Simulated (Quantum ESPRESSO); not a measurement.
# CdO2 (P-3m1) in Quantum ESPRESSO: reference runs

How does CdO2 come out in PBE? The cell is run as given and disturbed.

Program: Quantum ESPRESSO 7.5. These are calculated values, not measurements. Logs are shortened: lines on timing, memory, paths and dates and some standing lists are left out, and cuts for length are marked.

### Step 1. The crystal as given

Symmetry: P-3m1, No. 164, trigonal system. The conventional cell has a = 3.476 Å, b = 3.476 Å, c = 4.148 Å, α = 90.00°, β = 90.00°, γ = 120.00°. Cd (site symmetry -3m) has 6 O at 2.25 Å as nearest neighbours. O (site symmetry 3m) has 3 Cd at 2.25 Å as nearest neighbours.

The cell comes from a database or a generator and needn't be the stable form of this composition.

### Step 2. Single point, PBE

Contents of pw.in:

```
&CONTROL
  calculation = 'scf'
  prefix = 'pwscf'
  outdir = './tmp'
  pseudo_dir = './pseudo'
  tprnfor = .true.
  tstress = .true.
  disk_io = 'low'
/
&SYSTEM
  ibrav = 0
  nat = 3
  ntyp = 2
  ecutwfc = 60
  ecutrho = 480
  nbnd = 19
  occupations = 'smearing'
  smearing = 'fd'
  degauss = 0.00367493
/
&ELECTRONS
  conv_thr = 6d-10
  electron_maxstep = 120
  mixing_beta = 0.5
/
ATOMIC_SPECIES
Cd   112.4140 Cd.pbe-dn-rrkjus_psl.0.3.1.UPF
O     15.9990 O.pbe-n-kjpaw_psl.0.1.UPF
CELL_PARAMETERS angstrom
   3.4762295762    0.0000000000    0.0000000000
  -1.7381147881    3.0105031223    0.0000000000
   0.0000000000    0.0000000000    4.1480760000
ATOMIC_POSITIONS crystal
Cd     0.0000000000    0.0000000000    0.0000000000
O      0.3333333333    0.6666666667    0.2442190000
O      0.6666666667    0.3333333333    0.7557810000
K_POINTS automatic
9 9 7 0 0 0
```

Contents of pp_density.in:

```
&INPUTPP
  prefix = 'pwscf'
  outdir = './tmp'
  filplot = 'density.dat'
  plot_num = 0
/
&PLOT
  nfile = 1
  filepp(1) = 'density.dat'
  iflag = 3
  output_format = 6
  fileout = 'density.cube'
/
```

Contents of pp_potential.in:

```
&INPUTPP
  prefix = 'pwscf'
  outdir = './tmp'
  filplot = 'potential.dat'
  plot_num = 11
/
&PLOT
  nfile = 1
  filepp(1) = 'potential.dat'
  iflag = 3
  output_format = 6
  fileout = 'potential.cube'
/
```

Potentials or basis: SSSP 1.3 efficiency PBE.

Command:

```sh
OMP_NUM_THREADS=1 pw.x -in pw.in > pw.out
OMP_NUM_THREADS=1 pp.x -in pp_density.in > pp_density.out
OMP_NUM_THREADS=1 pp.x -in pp_potential.in > pp_potential.out
```

pw.out:

```text
This program is part of the open-source Quantum ESPRESSO suite
     for quantum simulation of materials; please cite
         "P. Giannozzi et al., J. Phys.:Condens. Matter 21 395502 (2009);
         "P. Giannozzi et al., J. Phys.:Condens. Matter 29 465901 (2017);
         "P. Giannozzi et al., J. Chem. Phys. 152 154105 (2020);
     in publications or presentations arising from this work. More details at

     file Cd.pbe-dn-rrkjus_psl.0.3.1.UPF: wavefunction(s)  4D renormalized
     file O.pbe-n-kjpaw_psl.0.1.UPF: wavefunction(s)  2P renormalized
     Message from routine setup:
     using ibrav=0 with symmetry is DISCOURAGED, use correct ibrav instead

     G-vector sticks info
     --------------------
     sticks:   dense  smooth     PW     G-vecs:    dense   smooth      PW
     Sum        1417     721    211                51991    18387    3015

     Using Slab Decomposition

     bravais-lattice index     =            0
     lattice parameter (alat)  =       6.5691  a.u.
     unit-cell volume          =     292.9482 (a.u.)^3
     number of atoms/cell      =            3
     number of atomic types    =            2
     number of electrons       =        24.00
     number of Kohn-Sham states=           19
     kinetic-energy cutoff     =      60.0000  Ry
     charge density cutoff     =     480.0000  Ry
     scf convergence threshold =      6.0E-10
     mixing beta               =       0.5000
     number of iterations used =            8  plain     mixing
     Exchange-correlation= SLA  PW   PBX  PBC
                           (   1   4   3   4   0   0   0)

     celldm(1)=   6.569122  celldm(2)=   0.000000  celldm(3)=   0.000000
     celldm(4)=   0.000000  celldm(5)=   0.000000  celldm(6)=   0.000000

     crystal axes: (cart. coord. in units of alat)
               a(1) = (   1.000000   0.000000   0.000000 )
               a(2) = (  -0.500000   0.866025   0.000000 )
               a(3) = (   0.000000   0.000000   1.193269 )

     reciprocal axes: (cart. coord. in units 2 pi/alat)
               b(1) = (  1.000000  0.577350 -0.000000 )
               b(2) = (  0.000000  1.154701  0.000000 )
               b(3) = (  0.000000 -0.000000  0.838034 )

     PseudoPot. # 1 for Cd read from file:
     Cd.pbe-dn-rrkjus_psl.0.3.1.UPF
     Pseudo is Ultrasoft + core correction, Zval = 12.0
     Generated using "atomic" code by A. Dal Corso  v.5.0.99 svn rev. 10869
     Using radial grid of 1239 points,  6 beta functions with:
                l(1) =   0
                l(2) =   0
                l(3) =   1
                l(4) =   1
                l(5) =   2
                l(6) =   2
     Q(r) pseudized with 0 coefficients

     PseudoPot. # 2 for O  read from file:
     O.pbe-n-kjpaw_psl.0.1.UPF
     Pseudo is Projector augmented-wave + core cor, Zval =  6.0
     Generated using "atomic" code by A. Dal Corso  v.5.0.99 svn rev. 10869
     Shape of augmentation charge: BESSEL
     Using radial grid of 1095 points,  4 beta functions with:
                l(1) =   0
                l(2) =   0
                l(3) =   1
                l(4) =   1
     Q(r) pseudized with 0 coefficients

     atomic species   valence    mass     pseudopotential
     Cd               12.00   112.41400     Cd( 1.00)
     O                 6.00    15.99900     O ( 1.00)

     12 Sym. Ops., with inversion, found

   Cartesian axes

     site n.     atom                  positions (alat units)
         1        Cd     tau(   1) = (   0.0000000   0.0000000   0.0000000  )
         2        O      tau(   2) = (  -0.0000000   0.5773503   0.2914189  )
         3        O      tau(   3) = (   0.5000000   0.2886751   0.9018498  )

     number of k points=    69  Fermi-Dirac smearing, width (Ry)=  0.0037
                       cart. coord. in units 2pi/alat
        k(    1) = (   0.0000000   0.0000000   0.0000000), wk =   0.0035273
        k(    2) = (   0.0000000   0.0000000   0.1197192), wk =   0.0070547
        k(    3) = (   0.0000000   0.0000000   0.2394383), wk =   0.0070547
        k(    4) = (   0.0000000   0.0000000   0.3591575), wk =   0.0070547
        k(    5) = (   0.0000000   0.1283001   0.0000000), wk =   0.0211640
        k(    6) = (   0.0000000   0.1283001   0.1197192), wk =   0.0211640
[... 61 lines left out ...]
        k(   68) = (  -0.2222222   0.5132002  -0.2394383), wk =   0.0423280
        k(   69) = (  -0.2222222   0.5132002  -0.3591575), wk =   0.0423280

     Dense  grid:    51991 G-vectors     FFT dimensions: (  45,  45,  60)

     Smooth grid:    18387 G-vectors     FFT dimensions: (  36,  36,  40)

     Initial potential from superposition of free atoms

     starting charge      23.9951, renormalised to      24.0000
     Starting wfcs are   17 randomized atomic wfcs +    2 random wfcs

     Self-consistent Calculation

     iteration #  1     ecut=    60.00 Ry     beta= 0.50
     Davidson diagonalization with overlap
     ethr =  1.00E-02,  avg # of iterations =  6.3

     Threshold (ethr) on eigenvalues was too large:
     Diagonalizing with lowered threshold

     Davidson diagonalization with overlap
     ethr =  8.41E-04,  avg # of iterations =  1.0

     total energy              =    -205.20396885 Ry
     estimated scf accuracy    <       0.19887546 Ry

     iteration #  2     ecut=    60.00 Ry     beta= 0.50
     Davidson diagonalization with overlap
     ethr =  8.29E-04,  avg # of iterations =  2.1

     total energy              =    -205.25079448 Ry
     estimated scf accuracy    <       0.09479280 Ry

     iteration #  3     ecut=    60.00 Ry     beta= 0.50
     Davidson diagonalization with overlap
     ethr =  3.95E-04,  avg # of iterations =  1.6

     total energy              =    -205.26997116 Ry
     estimated scf accuracy    <       0.00437826 Ry

     iteration #  4     ecut=    60.00 Ry     beta= 0.50
     Davidson diagonalization with overlap
     ethr =  1.82E-05,  avg # of iterations =  3.5

     total energy              =    -205.27086483 Ry
     estimated scf accuracy    <       0.00066228 Ry

     iteration #  5     ecut=    60.00 Ry     beta= 0.50
     Davidson diagonalization with overlap
     ethr =  2.76E-06,  avg # of iterations =  3.7

     total energy              =    -205.27090766 Ry
     estimated scf accuracy    <       0.00001487 Ry

     iteration #  6     ecut=    60.00 Ry     beta= 0.50
     Davidson diagonalization with overlap
     ethr =  6.19E-08,  avg # of iterations =  2.3

     total energy              =    -205.27091302 Ry
     estimated scf accuracy    <       0.00000071 Ry

     iteration #  7     ecut=    60.00 Ry     beta= 0.50
     Davidson diagonalization with overlap
     ethr =  2.97E-09,  avg # of iterations =  3.6

     total energy              =    -205.27091334 Ry
     estimated scf accuracy    <       0.00000005 Ry

     iteration #  8     ecut=    60.00 Ry     beta= 0.50
     Davidson diagonalization with overlap
     ethr =  2.25E-10,  avg # of iterations =  2.4

     total energy              =    -205.27091336 Ry
     estimated scf accuracy    <          6.2E-09 Ry

     iteration #  9     ecut=    60.00 Ry     beta= 0.50
     Davidson diagonalization with overlap
     ethr =  2.60E-11,  avg # of iterations =  2.3

     total energy              =    -205.27091337 Ry
     estimated scf accuracy    <          2.0E-09 Ry

     iteration # 10     ecut=    60.00 Ry     beta= 0.50
     Davidson diagonalization with overlap
     ethr =  8.27E-12,  avg # of iterations =  1.4

     End of self-consistent calculation

          k = 0.0000 0.0000 0.0000 (  2269 PWs)   bands (ev):

   -12.5210 -11.1257  -2.5474  -2.5474  -2.1915  -1.5867  -1.5867   2.4907
     3.7108   3.7108   4.5961   4.5961   4.6880   7.9716  13.2021  18.3289
    18.3289  19.3526  23.1032

          k = 0.0000 0.0000 0.1197 (  2293 PWs)   bands (ev):

   -12.4705 -11.1880  -2.5443  -2.5443  -2.1406  -1.5906  -1.5906   2.5121
     3.6607   3.6607   4.3922   4.6555   4.6555   8.3389  13.0180  18.3465
    18.3465  19.4723  23.1966

          k = 0.0000 0.0000 0.2394 (  2311 PWs)   bands (ev):

   -12.3348 -11.3499  -2.5374  -2.5374  -2.0220  -1.5991  -1.5991   2.5967
     3.5648   3.5648   3.7964   4.7721   4.7721   9.1533  12.4609  18.4001
    18.4001  20.0472  22.8724

          k = 0.0000 0.0000 0.3592 (  2258 PWs)   bands (ev):

   -12.1818 -11.5238  -2.5320  -2.5320  -1.9219  -1.6056  -1.6056   2.7847
     3.2571   3.4989   3.4989   4.8548   4.8548   9.9944  11.7321  18.4609
    18.4609  21.0095  22.2842

          k = 0.0000 0.1283 0.0000 (  2280 PWs)   bands (ev):

   -12.4552 -11.1704  -2.4865  -2.4342  -2.1345  -1.6157  -1.5989   2.4198
     3.3079   3.5472   4.3754   4.6616   4.7685   8.4857  13.5767  17.4089
    18.5056  19.2863  22.2508

          k = 0.0000 0.1283 0.1197 (  2292 PWs)   bands (ev):

   -12.4078 -11.2260  -2.4908  -2.4433  -2.0808  -1.6222  -1.6006   2.3919
     3.2690   3.6397   4.4732   4.5562   4.5666   8.7804  13.3566  17.4365
    18.5806  19.3250  22.3721

          k = 0.0000 0.1283 0.2394 (  2282 PWs)   bands (ev):

   -12.2786 -11.3746  -2.4878  -2.4527  -1.9741  -1.6318  -1.6089   2.3788
     3.2840   3.6200   3.9902   4.6013   4.6718   9.4677  12.7313  17.5887
    18.6421  19.7132  22.2435

          k = 0.0000 0.1283 0.3592 (  2283 PWs)   bands (ev):

   -12.1306 -11.5385  -2.4798  -2.4572  -1.8907  -1.6370  -1.6174   2.4123
     3.2633   3.5131   3.7062   4.6738   4.7295  10.2116  11.9773  17.7783
    18.6390  20.2172  22.2801

          k = 0.0000 0.2566 0.0000 (  2302 PWs)   bands (ev):

   -12.2779 -11.2867  -2.3383  -2.1821  -1.9657  -1.6729  -1.6079   2.0607
     2.8303   3.1526   3.9030   4.7431   4.7981   9.6259  14.5253  15.9450
    18.9154  19.0752  20.4792

          k = 0.0000 0.2566 0.1197 (  2293 PWs)   bands (ev):

   -12.2427 -11.3211  -2.3517  -2.2405  -1.9024  -1.6857  -1.6062   1.9159
     3.0821   3.2968   3.9857   4.5010   4.6448   9.7898  14.1880  16.0570
    18.8312  19.0159  21.1919

          k = 0.0000 0.2566 0.2394 (  2295 PWs)   bands (ev):

   -12.1358 -11.4318  -2.3584  -2.2773  -1.8502  -1.6819  -1.6127   1.8297
     3.4108   3.4157   3.6536   4.4471   4.5324  10.2264  13.3634  16.3580
    18.9102  19.0452  21.7799

          k = 0.0000 0.2566 0.3592 (  2289 PWs)   bands (ev):

   -12.0033 -11.5699  -2.3536  -2.2801  -1.8372  -1.6584  -1.6222   1.8392
     3.2059   3.3859   3.7731   4.3900   4.5795  10.7669  12.5368  16.6655
    18.9673  19.0770  22.3740
[... 297 lines left out ...]
   -11.9903 -11.5156  -2.2354  -2.0760  -1.8385  -1.6465  -1.5719   1.7270
     2.3731   3.0923   3.7159   4.4233   4.9520  10.8920  13.7844  15.7774
    18.0328  19.3323  21.6074

          k =-0.1111 0.3208-0.3592 (  2292 PWs)   bands (ev):

   -11.8805 -11.6201  -2.2462  -2.1324  -1.8130  -1.6573  -1.5546   1.6587
     2.4829   3.1536   3.9093   4.1696   4.8845  11.2849  12.9189  16.1558
    18.1879  19.1998  21.8294

          k =-0.1111 0.4491-0.1197 (  2302 PWs)   bands (ev):

   -11.8672 -11.5628  -2.1485  -2.0523  -1.6921  -1.5059  -1.4182   1.2809
     2.1828   2.7435   3.3615   4.6335   4.8243  11.5849  14.3281  15.8873
    17.5353  19.4367  20.4419

          k =-0.1111 0.4491-0.2394 (  2300 PWs)   bands (ev):

   -11.7948 -11.6224  -2.1779  -2.0873  -1.6607  -1.4907  -1.4172   1.3932
     1.8779   2.7080   3.6031   4.4853   4.9738  11.7519  13.9307  15.4008
    17.7191  19.2084  21.5101

          k =-0.1111 0.4491-0.3592 (  2302 PWs)   bands (ev):

   -11.7311 -11.6731  -2.2038  -2.1354  -1.6294  -1.4769  -1.4390   1.4551
     1.7751   2.7498   3.7281   4.4532   4.9136  11.9493  13.2594  15.6682
    17.8855  18.9119  21.3882

          k =-0.2222 0.5132-0.1197 (  2295 PWs)   bands (ev):

   -11.7535 -11.6246  -2.0487  -1.9568  -1.6662  -1.5056  -1.4414   0.8986
     2.3546   2.8146   3.4379   4.2550   4.5846  12.0799  14.7410  16.1796
    16.5929  19.8547  20.4268

          k =-0.2222 0.5132-0.2394 (  2302 PWs)   bands (ev):

   -11.7171 -11.6469  -2.0731  -1.9824  -1.6427  -1.4885  -1.4269   1.1089
     2.0269   2.5451   3.3303   4.4544   4.9051  12.2252  14.5104  15.4088
    16.9164  19.2315  20.5983

          k =-0.2222 0.5132-0.3592 (  2310 PWs)   bands (ev):

   -11.6810 -11.6712  -2.0828  -2.0178  -1.6195  -1.4815  -1.4171   1.3302
     1.8446   2.3811   3.0831   4.7425   5.0148  12.4185  13.7841  15.7195
    17.2388  18.5842  20.0690

     the Fermi energy is     4.6560 ev

!    total energy              =    -205.27091337 Ry
     estimated scf accuracy    <          5.4E-11 Ry
     smearing contrib. (-TS)   =      -0.00298651 Ry
     internal energy E=F+TS    =    -205.26792686 Ry

     The total energy is F=E-TS. E is the sum of the following terms:
     one-electron contribution =     -56.92232575 Ry
     hartree contribution      =      47.96186463 Ry
     xc contribution           =     -57.33331332 Ry
     ewald contribution        =    -119.89059071 Ry
     one-center paw contrib.   =     -19.08356171 Ry

     convergence has been achieved in  10 iterations

     Forces acting on atoms (cartesian axes, Ry/au):

     atom    1 type  1   force =     0.00000000    0.00000000    0.00000000
     atom    2 type  2   force =     0.00000000    0.00000000   -0.00250430
     atom    3 type  2   force =     0.00000000    0.00000000    0.00250430

     Total force =     0.003542     Total SCF correction =     0.000001

     Computing stress (Cartesian axis) and pressure

          total   stress  (Ry/bohr**3)                   (kbar)     P=      -53.23
  -0.00036064  -0.00000000   0.00000000          -53.05       -0.00        0.00
  -0.00000000  -0.00036064   0.00000000           -0.00      -53.05        0.00
   0.00000000   0.00000000  -0.00036432            0.00        0.00      -53.59

=------------------------------------------------------------------------------=
   JOB DONE.
=------------------------------------------------------------------------------=
```

Wall time 48 s (1 thread of Arm Neoverse V2, shared host); peak memory 0.27 GiB.

Results:

```yaml
Free_energy: -2792.8531 eV
Pressure: -5.3 GPa
Largest_force: 0.064 eV/Å
Band_gap_on_the_k_mesh: none (metal or under the smearing width)
```

Forces in eV/Å, atoms in the order of the input:
```
Cd   0.000  0.000  0.000
O    0.000  0.000 -0.064
O    0.000  0.000  0.064
```

### Step 3. Single point, PBE (atoms moved at random, drawn with an rms of 0.05 Å)

Changes to pw.in since step 2:

```diff
@@ -7,3 +7,3 @@
   tstress = .true.
-  disk_io = 'low'
+  disk_io = 'nowf'
 /
@@ -33,5 +33,5 @@
 ATOMIC_POSITIONS crystal
-Cd     0.0000000000    0.0000000000    0.0000000000
-O      0.3333333333    0.6666666667    0.2442190000
-O      0.6666666667    0.3333333333    0.7557810000
+Cd    -0.0055000000    0.0047190000   -0.0075420000
+O      0.3413590000    0.6652910000    0.2429060000
+O      0.6802470000    0.3416310000    0.7421090000
 K_POINTS automatic
```

Potentials or basis: SSSP 1.3 efficiency PBE.

Command:

```sh
OMP_NUM_THREADS=1 pw.x -in pw.in > pw.out
```

It took 2.8 min on 1 thread of Arm Neoverse V2, shared host; peak memory 0.4 GiB.

It converged, with:

- Free energy: -2792.8312 eV
- Pressure: -6.1 GPa
- Largest force: 0.533 eV/Å
- Band gap on the k mesh: none (metal or under the smearing width)

Forces in eV/Å, atoms in the order of the input:
```
Cd   0.532 -0.038  0.003
O   -0.263  0.008 -0.154
O   -0.269  0.029  0.151
```

Stress tensor (GPa, compression positive):
```
-5.79  0.01  0.03
 0.01 -6.06  0.00
 0.03  0.00 -6.35
```

Levels at points of the mesh, in eV from the Fermi level:
```csv
k point,band 10,band 11,band 12,band 13,band 14,band 15
"(0.00, 0.00, 0.00)",-0.85,-0.14,-0.06,0.08,3.26,8.55
```
